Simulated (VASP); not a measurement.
The system is YSb.

```
CELL_PARAMETERS angstrom
0.00000 3.09500 3.09500
3.09500 0.00000 3.09500
3.09500 3.09500 0.00000
ATOMIC_POSITIONS crystal
Sb 0.00000 0.00000 0.00000
Y 0.50000 0.50000 0.50000
```

| Item | Value |
| --- | --- |
| Program | VASP 6.6.1 |
| Task | relaxation of cell and atoms |
| Functional | RPBE |
| Dispersion | D3(BJ) |
| Potentials or basis | VASP PAW PBE potentials, release 64 (Sb, Y_sv) |
| Cutoff | 600 eV |
| k mesh | 8 × 8 × 8 |
| Occupations | fermi-dirac, width 0.05 eV |
| Spin | no spin polarisation |

At the start: pressure -15.4 GPa; volume 29.65 Å³/atom.

Problem. Where does the relaxation end?

Solution. Over 4 steps the energy falls by 382.8 meV/atom and the volume is 23.16 Å³/atom (-21.9 %); space group Fm-3m (No. 225, to 0.05 Å).

Step by step:
| step | energy change (eV) | largest force (eV/Å) | pressure (GPa) | volume (Å³) |
| --- | --- | --- | --- | --- |
| 1 | 0.0000 | 0.0000 | -15.44 | 59.29 |
| 2 | -0.1375 | 0.0000 | 28.44 | 37.99 |
| 3 | -0.7648 | 0.0000 | -0.74 | 46.61 |
| 4 | -0.7656 | 0.0000 | -0.14 | 46.32 |

Final structure:
```
CELL_PARAMETERS angstrom
0.00000 2.85055 2.85055
2.85055 0.00000 2.85055
2.85055 2.85055 0.00000
ATOMIC_POSITIONS crystal
Sb 0.00000 0.00000 0.00000
Y 0.50000 0.50000 0.50000
```

Caveat: the volume moved by over 15 % at a fixed basis, so the end points are rough; the PAW data sets were made with another functional, which shifts forces and pressure a little; the volume moved by -22 % from the deposited cell, more than functionals usually miss; pairwise dispersion overbinds metals, which lowers pressure and volume.

Cost: the RPBE+D3(BJ) cell relaxation behind this (2 atoms in its input) took 2 min (wall time) on one MPI rank of Intel Xeon Platinum 8488C (Sapphire Rapids). The command was `mpirun -np 1 vasp_std > vasp.out`. The host was shared with other jobs, which can slow a run.
